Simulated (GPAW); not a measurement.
# Ru (P6_3/mmc) in GPAW: a series of runs, part 2 of 2

GPAW 26.7.0. The steps go on from the part before.

## 5. Single point, PBE

Contents of run.py:

```python
from ase.dft.bandgap import bandgap
from ase.io import read, write
from ase.units import GPa
from gpaw import GPAW, PW

atoms = read('Ru.cif')

calc = GPAW(mode=PW(900),
            xc='PBE',
            kpts={'size': (8, 8, 5), 'gamma': True},
            occupations={'name': 'fermi-dirac', 'width': 0.05},
            nbands=29,
            convergence={'density': 1e-05, 'energy': 1e-05},
            maxiter=100,
            txt='gpaw.txt')
atoms.calc = calc
energy = atoms.get_potential_energy()
forces = atoms.get_forces()
stress = atoms.get_stress()
calc.write('gs.gpw')
write('result.traj', atoms)
print(f'Energy: {energy:.6f} eV')
print('Forces (eV/A):')
print(forces.round(4))
print('Stress (GPa):', (stress / GPa).round(3))
print('Fermi level:', round(calc.get_fermi_level(), 4), 'eV')
print(f'Gap: {bandgap(calc)[0]:.4f} eV, direct: {bandgap(calc, direct=True)[0]:.4f} eV')
```

Contents of Ru.cif:

```cif
data_Ru
_cell_length_a 2.70580000
_cell_length_b 2.70580000
_cell_length_c 4.28190000
_cell_angle_alpha 90.00000000
_cell_angle_beta 90.00000000
_cell_angle_gamma 120.00000000
_space_group_name_H-M_alt 'P1'
_space_group_name_Hall 'P 1'
_space_group_IT_number 1
loop_
_space_group_symop_operation_xyz
'x,y,z'
loop_
_atom_site_label
_atom_site_type_symbol
_atom_site_symmetry_multiplicity
_atom_site_Wyckoff_symbol
_atom_site_fract_x
_atom_site_fract_y
_atom_site_fract_z
_atom_site_occupancy
Ru1 Ru 1 a 0.6666666667 0.3333333333 0.7500000000 1
Ru2 Ru 1 a 0.3333333333 0.6666666667 0.2500000000 1
```

Potentials or basis: GPAW PAW data sets (gpaw-data 1.2.1), pw.

Launch:

```bash
$ OMP_NUM_THREADS=1 python run.py
```

gpaw.txt:

```text
__  _  _
 | _ |_)|_||  |
 |__||  | ||/\| - 26.7.0

Input parameters:
  mode=PW(ecut=900.0000000000001),
  convergence={'density': 1e-05, 'energy': 1e-05},
  kpts=MonkhorstPack(size=(8, 8, 5), gamma=True),
  maxiter=100,
  nbands=29,
  occupations=Occupations(name='fermi-dirac', width=0.05),
  xc=XC(name='PBE')

Diagonalizing LCAO Hamiltonian
Converting LCAO to pw mode

          Ru

        Ru

Atoms  # Å, Bohr magnetons
|   | symbol |         x |        y |        z |    initial magnetic moments |
|---|--------|-----------|----------|----------|-----------------------------|
| 0 |     Ru |  1.352900 | 0.781097 | 3.211425 | ( 0.0000,  0.0000,  0.0000) |
| 1 |     Ru | -0.000000 | 1.562194 | 1.070475 | ( 0.0000,  0.0000,  0.0000) |

Unit cell  # Å
| periodic |         x |        y |        z |  lengths |     angles |
|----------|-----------|----------|----------|----------|------------|
|      yes |  2.705800 | 0.000000 | 0.000000 | 2.705800 |  90.000000 |
|      yes | -1.352900 | 2.343292 | 0.000000 | 2.705800 |  90.000000 |
|      yes |  0.000000 | 0.000000 | 4.281900 | 4.281900 | 120.000000 |

Number of symmetries: 12
Symmetry operations  # r_c * U_cc + t_c -> r_c
|    | kind |            matrix            |
|----|------|------------------------------|
|  0 |  σ   |  1, 1, 0,  0,-1, 0,  0, 0, 1 |
|  1 |  S6  |  1, 1, 0, -1, 0, 0,  0, 0,-1 |
|  2 |  E   |  1, 0, 0,  0, 1, 0,  0, 0, 1 |
|  3 |  C2  |  1, 0, 0, -1,-1, 0,  0, 0,-1 |
|  4 |  C2  |  0, 1, 0,  1, 0, 0,  0, 0,-1 |
|  5 |  C3  |  0, 1, 0, -1,-1, 0,  0, 0, 1 |
|  6 |  S6  |  0,-1, 0,  1, 1, 0,  0, 0,-1 |
|  7 |  σ   |  0,-1, 0, -1, 0, 0,  0, 0, 1 |
|  8 |  σ   | -1, 0, 0,  1, 1, 0,  0, 0, 1 |
|  9 |  i   | -1, 0, 0,  0,-1, 0,  0, 0,-1 |
| 10 |  C3  | -1,-1, 0,  1, 0, 0,  0, 0, 1 |
| 11 |  C2  | -1,-1, 0,  0, 1, 0,  0, 0,-1 |

BZ-sampling:
  Number of BZ points: 320
  Number of IBZ points: 40

  Monkhorst-Pack size: [8, 8, 5]
  Monkhorst-Pack shift: [0.0625, 0.0625, 0.0]

K-points  # in reciprocal-cell coordinates
|     |                                coordinates |     weight |
|-----|--------------------------------------------|------------|
|   0 | (  0.00000000,   0.00000000,   0.00000000) | 0.00312500 |
|   1 | (  0.00000000,   0.00000000,   0.20000000) | 0.00625000 |
|   2 | (  0.00000000,   0.00000000,   0.40000000) | 0.00625000 |
|   3 | (  0.12500000,   0.00000000,  -0.40000000) | 0.01875000 |
|   4 | (  0.12500000,   0.00000000,  -0.20000000) | 0.01875000 |
|   5 | (  0.12500000,   0.00000000,   0.00000000) | 0.01875000 |
|   6 | (  0.12500000,   0.00000000,   0.20000000) | 0.01875000 |
|   7 | (  0.12500000,   0.00000000,   0.40000000) | 0.01875000 |
|   8 | (  0.25000000,  -0.12500000,   0.00000000) | 0.01875000 |
|   9 | (  0.25000000,  -0.12500000,   0.20000000) | 0.03750000 |
| ... |                                            |            |
|  39 | (  0.50000000,   0.50000000,   0.40000000) | 0.01875000 |

Plane wave coefficients: 1701
Cutoff: 900.0000000000001 eV

Spin-components: 1 (collinear spins)
Bands:           29
Projectors:      12
Spin-degeneracy: 2
Datatype:        complex128

Parallelization:
  kpt:    1
  domain: 1
  band:   1

Density:
  Valence electrons: 32.0
  Components: 1
  Grid points: [20 20 30]
  Charge: 0.0  # |e|

Potential:
  Grid points: [20 20 30]

species:
  Ru:
    name:    Ruthenium
    Z:       44.0
    valence: 16
    core:    28
    charge:  0.0  # [|e|]
    compensation charges:
      type: gauss
      rc: 0.39  # [Å]
      lmax: 2
    cutoffs:
      filter: 2.16  # [Å]
      core: 1.30  # [Å]
    projectors
    | kind |    occ | energy [eV] | rcut [Å] |
    |------|--------|-------------|----------|
    |   4s |  2.000 |     -76.316 |    1.281 |
    |   5s |  1.000 |      -4.236 |    1.281 |
    |   4p |  6.000 |     -46.423 |    1.286 |
    |   5p |  0.000 |      -0.913 |    1.286 |
    |   4d |  7.000 |      -5.203 |    1.254 |
    |    d |        |      22.008 |    1.254 |

    Using partial waves for Ru as LCAO basis

Reference energy: -246490.249966  # eV

eigensolver:
  PPCG
  Converge bands: occupied
  niter=2

density mixing:
  MSR1-Mixer
  Pratt-step length: 0.05
  Maximum mixing coefficient: 0.75
  Old densities: 10
  SVD Regularization: 0.005
  Good broyden scale: 1.0
  Trust region scale: 1.0
  Backstep threshold: 4.0
  History deletion threshold: 6.0
  Fourier metric: weight=20.0, sigma=0.015

occupation numbers:
  Fermi-Dirac:
    width: 0.0500  # eV

poisson solver:
  ecut: 7200.000000000001  # eV

xc functional:
  name: PBE with 2 nearest neighbor stencil

convergence criteria:
- Maximum integral of absolute [dens]ity change: 1e-05 electrons / valence electron
- Maximum [total energy] change in last 3 cyles: 1e-05 eV / valence electron
- Maximum integral of absolute [eigenst]ate change: 4e-08 eV^2 / valence electron
maximum number of iterations: 100

SCF iterations
|iter     | |      energy | eigst |  dens |
|---------|-|-------------|-------|-------|
|iter:   1| |  -20.602580 | +0.24 |       |
|iter:   2| |  -20.262926 | -2.59 | -1.07 |
|iter:   3| |  -18.987110 | -1.63 | -1.12 |
|iter:   4| |  -18.982616 | -3.99 | -2.10 |
|iter:   5| |  -18.981450 | -3.89 | -2.36 |
|iter:   6| |  -18.981473 | -6.43 | -3.58 |
|iter:   7| |  -18.981478c| -6.78 | -3.91 |
|iter:   8| |  -18.981478c| -7.61c| -4.79 |
|iter:   9| |  -18.981478c| -8.11c| -5.18c|

Converged in 9 steps
Energy contributions relative to reference atoms: (reference = -246490.249966)

Energy contributions:
  Kinetic:          -5.413619
  Coulomb:          -1.966994
  Zero:             -0.347517
  External:          0.000000
  Xc:              -11.248504
  Entropy:          -0.009690
  Spinorbit:         0.000000
  ----------------------------
  Free energy:     -18.986324
  Extrapolated:    -18.981478

dipole moment: (0.000000, 0.000000, 0.000001)  # |e|*Ang

Fermi level: 13.423
Eigenvalues  # (at kpt = [0.000, 0.000, 0.000])
| band index |      eig [eV] | occ [0-2] |
|------------|---------------|-----------|
|          0 |       -59.688 |     2.000 |
|        ... |               |           |
|          9 |         7.290 |     2.000 |
|         10 |        10.856 |     2.000 |
|         11 |        10.856 |     2.000 |
|         12 |        11.025 |     2.000 |
|         13 |        11.532 |     2.000 |
|         14 |        11.532 |     2.000 |
[... 8 lines left out ...]
|         23 |        31.984 |     0.000 |
|         24 |        36.800 |     0.000 |
|        ... |               |           |
|         28 |        38.478 |     0.000 |

No gap
No difference between direct/indirect transitions

Forces  # eV/Ang
|       x |        y |        z |
|---------|----------|----------|
| 0.00000 | -0.00000 |  0.00006 |  # Ru   0
| 0.00000 |  0.00000 | -0.00006 |  # Ru   1

Stress tensor  # eV/Ang^3
|         x |         y |         z |
|-----------|-----------|-----------|
| -0.022930 |  0.000000 |  0.000000 |
|  0.000000 | -0.022930 | -0.000000 |
|  0.000000 | -0.000000 | -0.018165 |

# Writing to gs.gpw (mode='')
```

Hardware: 1 thread of Arm Neoverse V1, shared host.

What came out:

```
Free energy            : -18.9863 eV
Pressure               : 3.4 GPa
Band gap on the k mesh : none (metal or under the smearing width)
```

## 6. The runs side by side

```csv
task,level,cell,cutoff (eV),maxiter,optimizer,fmax,max steps,other keys,gap on the mesh (eV),pressure (GPa)
single point,PBE,as given,600,60,-,-,-,"several, not listed",none,3.2
relaxation of cell and atoms,r4SCAN,relaxed,600,150,BFGS,0.02 eV/Å,60,-,none,0.1
single point,PBE,as given,700,50,-,-,-,"several, not listed",none,3.4
single point,PBE,as given,900,100,-,-,-,"several, not listed",none,3.4
```

Alike in all rows: potentials or basis GPAW PAW data sets (gpaw-data 1.2.1), pw; no spin polarisation; k mesh 8 × 8 × 5; smearing fermi-dirac 0.05 eV.

Caveats: the real-space grid changes only in steps as the cell moves (some runs); the PAW data sets were made with another functional, which shifts forces and pressure a little (some runs).

Absolute energies hang on the potentials; compare differences alone.
